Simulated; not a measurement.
The cell is COD entry 7221217, as deposited and not checked against the literature; nothing was relaxed.

Input and log of a run on CaZn$_{2}$P$_{2}$: DFT, PBE, PAW with the program's default frozen-core files, scalar-relativistic.

```yaml
crystal:
  lattice:
    - [4.0379997486, 0.0, 0.0]
    - [-2.0189998743, 3.4970103628, 0.0]
    - [0.0, 0.0, 6.836]
  atoms:
    - { symbol: Ca, position: [0.0, 0.0, 0.0] }
    - { symbol: Zn, position: [0.3333333333, 0.6666666667, 0.6318] }
    - { symbol: Zn, position: [0.6666666667, 0.3333333333, 0.3682] }
    - { symbol: P, position: [0.3333333333, 0.6666666667, 0.2606] }
    - { symbol: P, position: [0.6666666667, 0.3333333333, 0.7394] }
kpoints:
  mp_grid: { grid: [10, 10, 5] }
  band_path:
    path:
      - [0.0, 0.0, 0.0]
      - [0.5, 0.0, 0.0]
      - [0.3333333333, 0.3333333333, 0.0]
      - [0.0, 0.0, 0.0]
      - [0.0, 0.0, 0.5]
      - [0.5, 0.0, 0.5]
      - [0.3333333333, 0.3333333333, 0.5]
      - [0.0, 0.0, 0.5]
      - [0.5, 0.0, 0.5]
    npoints: 8
scf:
  occupations: { method: fermi_dirac, width: 0.05 }
hamiltonian:
  xc: pbe
  pseudopotentials: { kind: paw }
output:
  forces: true
  stress: true
  eigenvalues: true
  efg: { contact_densities: true }
  populations: true
  bader: true
  dos: { projected: true, de: 0.2, e_range: [-14, 8] }
```

The log:

```
Engine: dft
Pseudopotentials: kind: paw
Pseudopotential: Ca, paw, valence charge 10, recommended cutoff 420 eV (normal)
Pseudopotential: Zn, paw, valence charge 12, recommended cutoff 420 eV (normal)
Pseudopotential: P, paw, valence charge 5, recommended cutoff 420 eV (normal)
Functional definition: PBE
  parameter kappa = 0.804
  parameter beta = 0.06672455060314922
  exchange = pbe_x(kappa = kappa, mu = beta*pi^2/3)
  correlation = pbe_c(beta = beta)
Crystal: 5 atoms, lattice volume = 96.531 Å³
Basis set: ecut = 420 eV, 1883 PW (Γ), exchange–correlation on 54×54×96 points (8 copies of the dense FFT grid, shifted against one another)
Bands: 27, of which v1, the nominal top of the filled ones, is band 22 counted from 1 (21 counted from 0)
Symmetry: 12 space group operations
Space group: P-3m1 (ITA 164), of the structure as read, at distance tolerance 4.6e-5 Å
k-points: 58 of 500
Non-local potential: Ca, projectors of the file, l = 0: 3, l = 1: 2, l = 2: 2
Non-local potential: Zn, projectors of the file, l = 0: 2, l = 1: 2, l = 2: 3, l = 3: 1
Non-local potential: P, projectors of the file, l = 0: 2, l = 1: 2, l = 2: 2
PAW form: soft (Blöchl's): semilocal exchange-correlation on the pseudo side does not see the compensation charge
PAW one-centre angular grid: Ca, 110 points (default); XC on 64 Gauss nodes
PAW one-centre angular grid: Zn, 590 points (default); XC on 64 Gauss nodes
PAW one-centre angular grid: P, 110 points (default); XC on 64 Gauss nodes
Initial density: superposition of atomic densities (neutral atoms: chi_scale 0, normalization atom), corrected by the library's trained network
Initial wavefunctions: pseudopotential atomic-orbital guess
Functional: x = pbe(κ = 0.804, μ = 0.2195149727645171), c = pbe(β = 0.06672455060314922)
SCF iter   1: F=—  HF=-9969.878690 eV  |F-HF|=—  |Δ(HF+E_count)|=         —  Δρ=1.77e-3  dr2=4.34e-3  ethr=1.77e-3  ⟨swp⟩=9.4  Hψ=9149  notcnv=0
preconditioner: auto → Resta (q_TF=auto, 2.393 Å⁻¹)  ε∞=5.7  [insulator: Δε(μ)=0.862 eV  Ē_g=11.312 eV  σ=0.050 eV  W_gap=1.00  n_scr=22 (ndim 8)  ℏωp=24.5 eV  f_vac=0.008  D(μ)=0.00/eV (n_scr^D=0)  ε∞_Penn≈5.7]
SCF iter   2: F=—  HF=-9969.877655 eV  |F-HF|=—  |Δ(HF+E_count)|=   1.03e-3  Δρ=1.08e-3  dr2=1.39e-3  ethr=9.86e-6  ⟨swp⟩=2.6  Hψ=3047  notcnv=0  defer=4
SCF iter   3: F=—  HF=-9969.877842 eV  |F-HF|=—  |Δ(HF+E_count)|=   1.87e-4  Δρ=8.30e-4  dr2=4.44e-4  ethr=3.16e-6  ⟨swp⟩=2.0  Hψ=2593  notcnv=0  defer=5
SCF iter   4: F=—  HF=-9969.877639 eV  |F-HF|=—  |Δ(HF+E_count)|=   2.03e-4  Δρ=1.86e-4  dr2=4.80e-5  ethr=1.01e-6  ⟨swp⟩=2.0  Hψ=2480  notcnv=0  defer=4
SCF iter   5: F=—  HF=-9969.877651 eV  |F-HF|=—  |Δ(HF+E_count)|=   1.13e-5  Δρ=7.98e-5  dr2=9.37e-6  ethr=1.09e-7  ⟨swp⟩=2.4  Hψ=2693  notcnv=0  defer=4
SCF iter   6: F=—  HF=-9969.877656 eV  |F-HF|=—  |Δ(HF+E_count)|=   5.42e-6  Δρ=2.10e-5  dr2=6.28e-7  ethr=2.13e-8  ⟨swp⟩=2.1  Hψ=2604  notcnv=0  defer=4
SCF iter   7: F=-9969.877657 eV  HF=-9969.877657 eV  |F-HF|=3.43e-8  |Δ(HF+E_count)|=   5.40e-7  Δρ=5.28e-6  dr2=3.67e-8  ethr=2.27e-10  ⟨swp⟩=6.5  Hψ=8531  notcnv=0
SCF 1 converged in 7 iterations: F = -9969.877657 eV  dr2 = 3.67e-8
  greatest PAW one-centre occupation: 0.995 electrons in one spin orbital (limit 2), on the Ca atom at site 0 (counted from 0), in its partial waves of l = 0
NSCF: frozen V_eff on 65 k-points
SCF converged after 7 iterations
Free energy (F): -9969.877657 eV
Harris-Foulkes:  -9969.877657 eV  (|F-HF|=3.43e-8)
Internal energy: -9969.877654 eV  (E = F + TS)
E sigma→0 (E₀):  -9969.877656 eV
Entropy (-TS):   -0.000002 eV (-0.000 meV/atom)
Fermi energy:    8.766466 eV
--- Per-component energies (eV) ---
  E_band       = -64.517124
  E_kinetic    = 681.603522
  E_local      = -4629.858971  (includes V_loc(G=0)·N_el)
  E_nonlocal   = 1356.277254
  E_hartree    = 1897.732086
  E_xc         = -536.549356
  E_vxc        = -399.235710  (∫ρ·V_xc dr)
  E_paw        = -5650.076243  (= ΣΔE_a)
  E_vpaw       = -868.762313  (= ΣTr[D̂ρ^β])
  E_aug_tail   = -0.000749  (compensation charges beyond the density's cutoff)
  E_ewald      = -3089.005196
  E_smearing   = -0.000002  (= −TS)
  E_closure    = 0.000000  (closes the sum)
  Σ components = -9969.877657   (vs F -9969.877657, Δ=0.00e0)
--- Forces (eV/Å), atoms counted from 1 ---
  atom   1  Ca     0.00000000     0.00000000     0.00000000
  atom   2  Zn     0.00000000    -0.00000000     0.04848969
  atom   3  Zn     0.00000000     0.00000000    -0.04848969
  atom   4  P      0.00000000    -0.00000000     0.06632579
  atom   5  P      0.00000000     0.00000000    -0.06632579
  max |Σ_I F_I| component: 1.39e-17 eV/Å
--- Stress (GPa, compression-positive) ---
        0.119471       0.000000      -0.000000
       -0.000000       0.119471       0.000000
        0.000000       0.000000       0.000160
  P = ⅓ Tr σ = 0.0797 GPa (0.797 kbar)
--- PAW observables at the nuclei: V_zz in 10²¹ V/m², potentials from the cell's mean, atoms counted from 1 ---
  atom   1  Ca V_zz =    -0.016229   η = 0.0000   by run symmetry: allowed
            electrostatic potential = -2215.281651 V   contact ρ = 41253.565280 e/Å³
  atom   2  Zn V_zz =    +1.274227   η = 0.0000   by run symmetry: allowed
            electrostatic potential = -3942.712863 V   contact ρ = 166607.929549 e/Å³
  atom   3  Zn V_zz =    +1.274227   η = 0.0000   by run symmetry: allowed
            electrostatic potential = -3942.712863 V   contact ρ = 166607.929549 e/Å³
  atom   4  P  V_zz =    -0.488747   η = 0.0000   by run symmetry: allowed
            electrostatic potential = -1495.790300 V   contact ρ = 16018.901073 e/Å³
  atom   5  P  V_zz =    -0.488747   η = 0.0000   by run symmetry: allowed
            electrostatic potential = -1495.790300 V   contact ρ = 16018.901073 e/Å³
--- Band table (eV; the first three rows and the last of 58) ---
  k-point 0: bands = ["-32.4193", "-13.5009", "-13.4148", "-13.4148", "-3.4276", "-2.1416", "0.9078", "0.9078", "0.9737", "0.9737", "1.2218", "1.2218", "1.2527", "1.3319", "1.4653", "1.4653", "2.9727", "7.0263", "7.0263", "8.2513", "8.3437", "8.3437", "9.3572", "10.0378", "10.6172", "11.0627", "11.0627"]
  k-point 1: bands = ["-32.4193", "-13.5011", "-13.4148", "-13.4148", "-3.3531", "-2.2592", "0.9050", "0.9050", "0.9753", "0.9753", "1.1349", "1.2243", "1.2243", "1.3499", "1.4636", "1.4636", "3.3474", "7.1167", "7.1167", "7.4518", "8.1544", "8.1544", "9.3723", "10.5473", "10.9626", "11.1503", "11.1503"]
  k-point 2: bands = ["-32.4193", "-13.5014", "-13.4148", "-13.4148", "-3.1871", "-2.4932", "0.9007", "0.9007", "0.9778", "0.9778", "1.0152", "1.2283", "1.2283", "1.3549", "1.4607", "1.4607", "4.0752", "6.3884", "7.3741", "7.3741", "7.7601", "7.7601", "9.4067", "10.5607", "11.1290", "11.1290", "12.1447"]
  k-point 57: bands = ["-32.4116", "-13.4952", "-13.4753", "-13.4724", "-1.9633", "-1.8213", "1.0445", "1.0592", "1.0618", "1.1317", "1.1486", "1.2308", "1.2501", "1.3779", "1.5734", "1.6617", "3.1205", "3.3134", "4.3989", "5.5648", "6.2084", "6.6017", "10.4710", "10.5450", "12.2277", "12.5481", "12.7100"]
--- Löwdin populations: 5 sites ---
  site symbol       q [e]
     0     Ca      8.4421
     1     Zn     10.7943
     2     Zn     10.7943
     3      P      6.5886
     4      P      6.5886
  spilling = 0.018004 (of n_electrons = 44.000000)
--- Bader charges: 5 sites ---
  site symbol  charge [e]  shift [e]
     0     Ca      1.3993     0.0002
     1     Zn      0.5683     0.0022
     2     Zn      0.5683     0.0022
     3      P     -1.2679     0.0021
     4      P     -1.2679     0.0021
  estimated error of the sums over rays = 5.8e-4 e
```

Cost: the run behind this (5 atoms in its input) took 26 s on 2 threads (processor not recorded). The program was a development build.
